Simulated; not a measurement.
## SrGe2Pd2 (I4/mmm)

The calculation used an electronic-structure code, DFT PBE, scalar-relativistic, plane waves, PAW.

Settings: cutoff 420 eV, Γ-centred mesh 12×12×12 on the computed 5-atom cell, Gaussian smearing of 0.10 eV; no spin polarisation.

The structure is relaxed at this level of theory with its symmetry kept. Whether it is the stable form of this composition wasn't checked.

```cif
data_structure
_symmetry_space_group_name_H-M 'I4/mmm'
_symmetry_Int_Tables_number 139
_cell_length_a 4.4521
_cell_length_b 4.4521
_cell_length_c 10.3068
_cell_angle_alpha 90.000
_cell_angle_beta 90.000
_cell_angle_gamma 90.000
_cell_volume 204.29
loop_
_atom_site_label
_atom_site_type_symbol
_atom_site_symmetry_multiplicity
_atom_site_Wyckoff_symbol
_atom_site_fract_x
_atom_site_fract_y
_atom_site_fract_z
_atom_site_occupancy
Sr1 Sr 2 a 0.00000 0.00000 0.00000 1
Ge1 Ge 4 e 0.50000 0.50000 0.13020 1
Pd1 Pd 4 d 0.50000 0.00000 0.25000 1
```

```
Space group                                                       : I4/mmm (No. 139)
Volume per atom                                                   : 20.43 Å³
Formation energy from the elements' standard states (uncorrected) : -0.706 eV/atom
Kohn–Sham band gap                                                : none (metal)
Density of states at the Fermi level                              : 2.84 states/eV per cell
Löwdin character within 0.5 eV of the Fermi level                 : Ge 4p 54 %, Pd 4d 27 %, unprojected 13 %
Bulk modulus                                                      : 73 GPa
Its pressure derivative                                           : 6.3
Bader charges (e)                                                 : Sr (1 in the cell) 1.37, Ge (2 in the cell) -0.10, Pd (2 in the cell) -0.58
```

Cost: 11 of the runs behind this took 1.4 s to 2.9 min of wall time each (median 2.4 min), on one thread (processor not recorded). Among them: PBE fixed-volume relaxation (6 runs), 2.2 to 2.6 min each; PBE cell relaxation, 2.9 min; PBE single point, 2.9 min. Launch command of the longest: `dft run input.yaml --threads 1 --pin off --max-ram 2560MiB --backend cpu --events-out ev --progress --plain --runs-dir out`. Each time covers all that its run computed. The program was a development build.
